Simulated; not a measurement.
## MoS2: equation of state with r2SCAN

MoS2:

```xyz
3
Lattice="1.5800 0.9122 6.1500 -1.5800 0.9122 6.1500 0.0000 -1.8244 6.1500" Properties=species:S:1:pos:R:3 pbc="T T T"
Mo    0.0000    0.0000    0.0000
S     0.0000    0.0000    7.6936
S     0.0000    0.0000    4.6125
```

Measurements of this composition are mostly on another form, of space group No. 194.

```json
{"Program": "unnamed code", "Task": "equation of state", "Functional": "r2SCAN", "Potentials or basis": "all-electron LAPW, scalar-relativistic", "Basis error allowed": "0.002 eV/atom", "k mesh": "10 × 10 × 10", "Occupations": "fermi-dirac, width 0.05 eV", "Spin": "no spin polarisation"}
```

```json
{
  "Equilibrium volume": "18.20 Å³/atom",
  "Bulk modulus at fixed shape and positions": "150 GPa",
  "Pressure derivative of the bulk modulus": "4.3"
}
```

Energy against volume, from the lowest point:
```tsv
volume (Å³/atom)	energy (meV/atom)
16.664	70.81
17.019	40.22
17.373	18.82
17.728	5.67
18.083	0.00
18.437	1.02
18.792	8.10
```

All runs of the series together: 5.9 min on 2 threads of Arm Neoverse V2, on a shared host.

Caveat: the cell was scaled at fixed shape and fractional positions, which overstates the stiffness of a crystal with free parameters, most of all of layers and chains.
